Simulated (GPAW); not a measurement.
# In2Au (Fm-3m) in GPAW: a series of runs

The runs below take In2Au through band structure, with PBEsol, LDA.

All numbers are computed with GPAW 26.7.0; they aren't measurements. Logs are shortened: lines on timing, memory, paths and dates and some standing lists are left out, and cuts for length are marked. The log counts tension as positive stress, the text compression.

### 1 The structure

Symmetry: Fm-3m, No. 225, cubic system. The conventional cell has a = 6.502 Å, b = 6.502 Å, c = 6.502 Å, α = 90.00°, β = 90.00°, γ = 90.00°. Au (site symmetry m-3m) is surrounded by 8 In at 2.82 Å. Around In (site symmetry -43m) lie 4 Au at 2.82 Å.

### 2 Band structure, PBEsol

The input, run.py:

```python
from ase import Atoms
from ase.dft.bandgap import bandgap
from ase.io import write
from ase.units import GPa
from gpaw import GPAW, PW, setup_paths

setup_paths.insert(0, '.')

atoms = Atoms(['Au', 'In', 'In'],
              cell=[[0.0, 3.251, 3.251],
                    [3.251, 0.0, 3.251],
                    [3.251, 3.251, 0.0]],
              scaled_positions=[[0.0, 0.0, 0.0],
                                [0.75, 0.75, 0.75],
                                [0.25, 0.25, 0.25]],
              pbc=True)

calc = GPAW(mode=PW(600),
            xc='PBEsol',
            kpts={'size': (7, 7, 7), 'gamma': True},
            occupations={'name': 'fermi-dirac', 'width': 0.05},
            nbands=32,
            convergence={'density': 1e-05, 'energy': 1e-05},
            maxiter=150,
            txt='gpaw.txt')
atoms.calc = calc
energy = atoms.get_potential_energy()
forces = atoms.get_forces()
stress = atoms.get_stress()
calc.write('gs.gpw')
write('result.traj', atoms)
print(f'Energy: {energy:.6f} eV')
print('Forces (eV/A):')
print(forces.round(4))
print('Stress (GPa):', (stress / GPa).round(3))
print('Fermi level:', round(calc.get_fermi_level(), 4), 'eV')
print(f'Gap: {bandgap(calc)[0]:.4f} eV, direct: {bandgap(calc, direct=True)[0]:.4f} eV')

path = atoms.cell.bandpath('GXWKGLUWLK,UX', npoints=60, eps=1e-4)
bs_calc = calc.fixed_density(kpts=path, symmetry='off', nbands=48,
                             convergence={'bands': 'CBM+6.0', 'eigenstates': 1e-6}, txt='bands.txt')
bs = bs_calc.band_structure()
bs.write('bs.json')
print(f'Gap on the path: {bandgap(bs_calc)[0]:.4f} eV')
```

Potentials or basis: PAW data sets generated in the run's folder for this functional, pw.

On the command line:

```sh
$ gpaw-setup -f PBEsol Au In
$ OMP_NUM_THREADS=1 python run.py
```

gpaw.txt:

```text
__  _  _
 | _ |_)|_||  |
 |__||  | ||/\| - 26.7.0

Input parameters:
  mode=PW(ecut=600.0),
  convergence={'density': 1e-05, 'energy': 1e-05},
  kpts=MonkhorstPack(size=(7, 7, 7), gamma=True),
  maxiter=150,
  nbands=32,
  occupations=Occupations(name='fermi-dirac', width=0.05),
  xc=XC(name='PBEsol')

Diagonalizing LCAO Hamiltonian
Converting LCAO to pw mode

                      In

            In

       Au

Atoms  # Å, Bohr magnetons
|   | symbol |        x |        y |        z |    initial magnetic moments |
|---|--------|----------|----------|----------|-----------------------------|
| 0 |     Au | 0.000000 | 0.000000 | 0.000000 | ( 0.0000,  0.0000,  0.0000) |
| 1 |     In | 4.876500 | 4.876500 | 4.876500 | ( 0.0000,  0.0000,  0.0000) |
| 2 |     In | 1.625500 | 1.625500 | 1.625500 | ( 0.0000,  0.0000,  0.0000) |

Unit cell  # Å
| periodic |        x |        y |        z |  lengths |    angles |
|----------|----------|----------|----------|----------|-----------|
|      yes | 0.000000 | 3.251000 | 3.251000 | 4.597608 | 60.000000 |
|      yes | 3.251000 | 0.000000 | 3.251000 | 4.597608 | 60.000000 |
|      yes | 3.251000 | 3.251000 | 0.000000 | 4.597608 | 60.000000 |

Number of symmetries: 48
Symmetry operations  # r_c * U_cc + t_c -> r_c
|    | kind |            matrix            |
|----|------|------------------------------|
|  0 |  σ   |  1, 0, 0,  1, 0,-1,  1,-1, 0 |
|  1 |  C2  |  1, 0, 0,  1,-1, 0,  1, 0,-1 |
|  2 |  E   |  1, 0, 0,  0, 1, 0,  0, 0, 1 |
|  3 |  σ   |  1, 0, 0,  0, 0, 1,  0, 1, 0 |
|  4 |  C4  |  1, 0,-1,  1, 0, 0,  1,-1, 0 |
|  5 |  S6  |  1, 0,-1,  1,-1, 0,  1, 0, 0 |
|  6 |  σ   |  1, 0,-1,  0, 1,-1,  0, 0,-1 |
|  7 |  C3  |  1, 0,-1,  0, 0,-1,  0, 1,-1 |
|  8 |  S6  |  1,-1, 0,  1, 0, 0,  1, 0,-1 |
|  9 |  C4  |  1,-1, 0,  1, 0,-1,  1, 0, 0 |
| 10 |  C3  |  1,-1, 0,  0,-1, 1,  0,-1, 0 |
| 11 |  σ   |  1,-1, 0,  0,-1, 0,  0,-1, 1 |
| 12 |  σ   |  0, 1, 0,  1, 0, 0,  0, 0, 1 |
| 13 |  C4  |  0, 1, 0,  0, 1,-1, -1, 1, 0 |
| 14 |  C3  |  0, 1, 0,  0, 0, 1,  1, 0, 0 |
| 15 |  S6  |  0, 1, 0, -1, 1, 0,  0, 1,-1 |
| 16 |  C2  |  0, 1,-1,  1, 0,-1,  0, 0,-1 |
| 17 |  σ   |  0, 1,-1,  0, 1, 0, -1, 1, 0 |
| 18 |  S4  |  0, 1,-1,  0, 0,-1,  1, 0,-1 |
| 19 |  C4  |  0, 1,-1, -1, 1, 0,  0, 1, 0 |
| 20 |  C3  |  0, 0, 1,  1, 0, 0,  0, 1, 0 |
| 21 |  σ   |  0, 0, 1,  0, 1, 0,  1, 0, 0 |
| 22 |  S6  |  0, 0, 1,  0,-1, 1, -1, 0, 1 |
| 23 |  C4  |  0, 0, 1, -1, 0, 1,  0,-1, 1 |
| 24 |  S4  |  0, 0,-1,  1, 0,-1,  0, 1,-1 |
| 25 |  C3  |  0, 0,-1,  0, 1,-1,  1, 0,-1 |
| 26 |  C2  |  0, 0,-1,  0,-1, 0, -1, 0, 0 |
| 27 |  S6  |  0, 0,-1, -1, 0, 0,  0,-1, 0 |
| 28 |  S4  |  0,-1, 1,  1,-1, 0,  0,-1, 0 |
| 29 |  C4  |  0,-1, 1,  0, 0, 1, -1, 0, 1 |
| 30 |  C2  |  0,-1, 1,  0,-1, 0,  1,-1, 0 |
| 31 |  σ   |  0,-1, 1, -1, 0, 1,  0, 0, 1 |
| 32 |  C3  |  0,-1, 0,  1,-1, 0,  0,-1, 1 |
| 33 |  S6  |  0,-1, 0,  0, 0,-1, -1, 0, 0 |
| 34 |  S4  |  0,-1, 0,  0,-1, 1,  1,-1, 0 |
| 35 |  C2  |  0,-1, 0, -1, 0, 0,  0, 0,-1 |
| 36 |  C2  | -1, 1, 0,  0, 1, 0,  0, 1,-1 |
| 37 |  S6  | -1, 1, 0,  0, 1,-1,  0, 1, 0 |
| 38 |  S4  | -1, 1, 0, -1, 0, 1, -1, 0, 0 |
| 39 |  C3  | -1, 1, 0, -1, 0, 0, -1, 0, 1 |
| 40 |  S6  | -1, 0, 1,  0, 0, 1,  0,-1, 1 |
| 41 |  C2  | -1, 0, 1,  0,-1, 1,  0, 0, 1 |
| 42 |  C3  | -1, 0, 1, -1, 1, 0, -1, 0, 0 |
| 43 |  S4  | -1, 0, 1, -1, 0, 0, -1, 1, 0 |
| 44 |  C2  | -1, 0, 0,  0, 0,-1,  0,-1, 0 |
| 45 |  i   | -1, 0, 0,  0,-1, 0,  0, 0,-1 |
| 46 |  σ   | -1, 0, 0, -1, 1, 0, -1, 0, 1 |
| 47 |  C2  | -1, 0, 0, -1, 0, 1, -1, 1, 0 |

BZ-sampling:
  Number of BZ points: 343
  Number of IBZ points: 20

  Monkhorst-Pack size: [7, 7, 7]
  Monkhorst-Pack shift: [0, 0, 0]

K-points  # in reciprocal-cell coordinates
|     |                                coordinates |     weight |
|-----|--------------------------------------------|------------|
|   0 | (  0.00000000,   0.00000000,   0.00000000) | 0.00291545 |
|   1 | (  0.14285714,   0.14285714,   0.00000000) | 0.01749271 |
|   2 | (  0.14285714,   0.14285714,   0.14285714) | 0.02332362 |
|   3 | (  0.28571429,   0.14285714,   0.14285714) | 0.03498542 |
|   4 | (  0.28571429,   0.28571429,   0.00000000) | 0.01749271 |
|   5 | (  0.28571429,   0.28571429,   0.14285714) | 0.06997085 |
|   6 | (  0.28571429,   0.28571429,   0.28571429) | 0.02332362 |
|   7 | (  0.42857143,  -0.28571429,  -0.28571429) | 0.03498542 |
|   8 | (  0.42857143,   0.28571429,  -0.42857143) | 0.13994169 |
|   9 | (  0.42857143,   0.28571429,  -0.28571429) | 0.06997085 |
| ... |                                            |            |
|  19 | (  0.42857143,   0.42857143,   0.42857143) | 0.02332362 |

Plane wave coefficients: 2304
Cutoff: 600.0 eV

Spin-components: 1 (collinear spins)
Bands:           32
Projectors:      18
Spin-degeneracy: 2
Datatype:        complex128

Parallelization:
  kpt:    1
  domain: 1
  band:   1

Density:
  Valence electrons: 37.0
  Components: 1
  Grid points: [27 27 27]
  Charge: 0.0  # |e|

Potential:
  Grid points: [27 27 27]

species:
  Au:
    name:    Gold
    Z:       79.0
    valence: 11
    core:    68
    charge:  0.0  # [|e|]
    compensation charges:
      type: gauss
      rc: 0.42  # [Å]
      lmax: 2
    cutoffs:
      filter: 2.33  # [Å]
      core: 2.81  # [Å]
    projectors
    | kind |    occ | energy [eV] | rcut [Å] |
    |------|--------|-------------|----------|
    |   6s |  1.000 |      -5.766 |    1.323 |
    |   6p |  0.000 |      -0.708 |    1.323 |
    |   5d | 10.000 |      -6.915 |    1.323 |
    |    s |        |      21.446 |    1.323 |
    |    p |        |      26.504 |    1.323 |
    |    d |        |      20.296 |    1.323 |

    Using partial waves for Au as LCAO basis

  In:
    name:    Indium
    Z:       49.0
    valence: 13
    core:    36
    charge:  0.0  # [|e|]
    compensation charges:
      type: gauss
      rc: 0.36  # [Å]
      lmax: 2
    cutoffs:
      filter: 2.09  # [Å]
      core: 2.48  # [Å]
    projectors
    | kind |    occ | energy [eV] | rcut [Å] |
    |------|--------|-------------|----------|
    |   5s |  2.000 |      -8.248 |    1.185 |
    |   5p |  1.000 |      -2.521 |    1.244 |
    |   4d | 10.000 |     -18.596 |    1.148 |
    |    s |        |      18.964 |    1.185 |
    |    p |        |      24.691 |    1.244 |
    |    d |        |       8.615 |    1.148 |

    Using partial waves for In as LCAO basis

Reference energy: -836260.874168  # eV

eigensolver:
  PPCG
  Converge bands: occupied
  niter=2

density mixing:
  MSR1-Mixer
  Pratt-step length: 0.05
  Maximum mixing coefficient: 0.75
  Old densities: 10
  SVD Regularization: 0.005
  Good broyden scale: 1.0
  Trust region scale: 1.0
  Backstep threshold: 4.0
  History deletion threshold: 6.0
  Fourier metric: weight=20.0, sigma=0.015

occupation numbers:
  Fermi-Dirac:
    width: 0.0500  # eV

poisson solver:
  ecut: 4800.0  # eV

xc functional:
  name: PBEsol with 2 nearest neighbor stencil

convergence criteria:
- Maximum integral of absolute [dens]ity change: 1e-05 electrons / valence electron
- Maximum [total energy] change in last 3 cyles: 1e-05 eV / valence electron
- Maximum integral of absolute [eigenst]ate change: 4e-08 eV^2 / valence electron
maximum number of iterations: 150

SCF iterations
|iter     | |      energy | eigst |  dens |
|---------|-|-------------|-------|-------|
|iter:   1| |  -11.979233 | -0.05 |       |
|iter:   2| |  -11.711635 | -2.09 | -1.18 |
|iter:   3| |  -11.077085 | -1.85 | -1.23 |
|iter:   4| |  -11.049254 | -3.16 | -1.69 |
|iter:   5| |  -11.042332 | -3.67 | -2.01 |
|iter:   6| |  -11.042285 | -5.13 | -2.79 |
|iter:   7| |  -11.042292c| -5.72 | -3.29 |
|iter:   8| |  -11.042293c| -7.82c| -4.60 |
|iter:   9| |  -11.042293c| -7.68c| -4.76 |
|iter:  10| |  -11.042293c| -8.37c| -5.45c|

Converged in 10 steps
Energy contributions relative to reference atoms: (reference = -836260.874168)

Energy contributions:
  Kinetic:           9.370974
  Coulomb:          -8.891550
  Zero:              0.472334
  External:          0.000000
  Xc:              -11.987308
  Entropy:          -0.013488
  Spinorbit:         0.000000
  ----------------------------
  Free energy:     -11.049037
  Extrapolated:    -11.042293

dipole moment: (-22.720306, -22.720306, -22.720306)  # |e|*Ang

Fermi level: 7.715
Eigenvalues  # (at kpt = [0.000, 0.000, 0.000])
| band index |      eig [eV] | occ [0-2] |
|------------|---------------|-----------|
|          0 |        -7.083 |     2.000 |
|        ... |               |           |
|          8 |        -6.433 |     2.000 |
|          9 |        -6.433 |     2.000 |
|         10 |        -2.354 |     2.000 |
|         11 |         2.019 |     2.000 |
|         12 |         2.019 |     2.000 |
|         13 |         2.019 |     2.000 |
[... 8 lines left out ...]
|         22 |        11.420 |     0.000 |
|         23 |        11.873 |     0.000 |
|        ... |               |           |
|         31 |        25.284 |     0.000 |

No gap
No difference between direct/indirect transitions

Forces  # eV/Ang
|        x |        y |        z |
|----------|----------|----------|
|  0.00000 | -0.00000 | -0.00000 |  # Au   0
|  0.00000 |  0.00000 |  0.00000 |  # In   1
| -0.00000 | -0.00000 |  0.00000 |  # In   2

Stress tensor  # eV/Ang^3
|         x |         y |         z |
|-----------|-----------|-----------|
| -0.006934 |  0.000000 |  0.000000 |
|  0.000000 | -0.006934 | -0.000000 |
|  0.000000 | -0.000000 | -0.006934 |

# Writing to gs.gpw (mode='')
```

Wall time 2.2 min (1 thread of Arm Neoverse V1, shared host); peak memory 0.36 GiB.

Results:

```yaml
Free_energy: -11.0490 eV
Pressure: 1.1 GPa
Band_gap_along_the_path: none (metal or under the smearing width)
```

Levels at the corners of the path, in eV from the Fermi level:
| point | band 15 | band 16 | band 17 | band 18 | band 19 | band 20 | band 21 | band 22 | band 23 | band 24 |
| --- | --- | --- | --- | --- | --- | --- | --- | --- | --- | --- |
| Γ | -4.84 | -4.84 | 0.32 | 3.03 | 3.03 | 3.03 | 3.70 | 3.70 | 3.70 | 4.16 |
| X | -5.00 | -4.87 | -4.29 | -1.97 | -1.97 | -0.28 | 2.37 | 8.97 | 8.97 | 10.14 |
| W | -4.99 | -4.60 | -3.96 | -3.96 | -2.21 | 3.62 | 3.62 | 5.05 | 5.72 | 8.77 |
| K | -4.97 | -4.82 | -4.37 | -3.42 | -1.22 | 1.03 | 4.38 | 6.61 | 6.72 | 7.87 |
| Γ | -4.84 | -4.84 | 0.32 | 3.03 | 3.03 | 3.03 | 3.70 | 3.70 | 3.70 | 4.16 |
| L | -4.84 | -4.84 | -4.71 | 0.81 | 0.81 | 1.75 | 2.76 | 3.58 | 3.58 | 9.07 |
| U | -4.97 | -4.82 | -4.37 | -3.42 | -1.22 | 1.03 | 4.38 | 6.61 | 6.72 | 7.87 |
| W | -4.99 | -4.60 | -3.96 | -3.96 | -2.21 | 3.62 | 3.62 | 5.05 | 5.72 | 8.77 |
| L | -4.84 | -4.84 | -4.71 | 0.81 | 0.81 | 1.75 | 2.76 | 3.58 | 3.58 | 9.07 |
| K | -4.97 | -4.82 | -4.37 | -3.42 | -1.22 | 1.03 | 4.38 | 6.61 | 6.72 | 7.87 |
| U | -4.97 | -4.82 | -4.37 | -3.42 | -1.22 | 1.03 | 4.38 | 6.61 | 6.72 | 7.87 |
| X | -5.00 | -4.87 | -4.29 | -1.97 | -1.97 | -0.28 | 2.37 | 8.97 | 8.97 | 10.14 |

Caveat: with these Cu and Au data sets, volumes or pressures lay over 1.5 % or 2 GPa off other programs in two to four cells of ten; spin-orbit coupling is left out, which moves the levels of the heavy elements.

(Continued in part 2 of 2.)
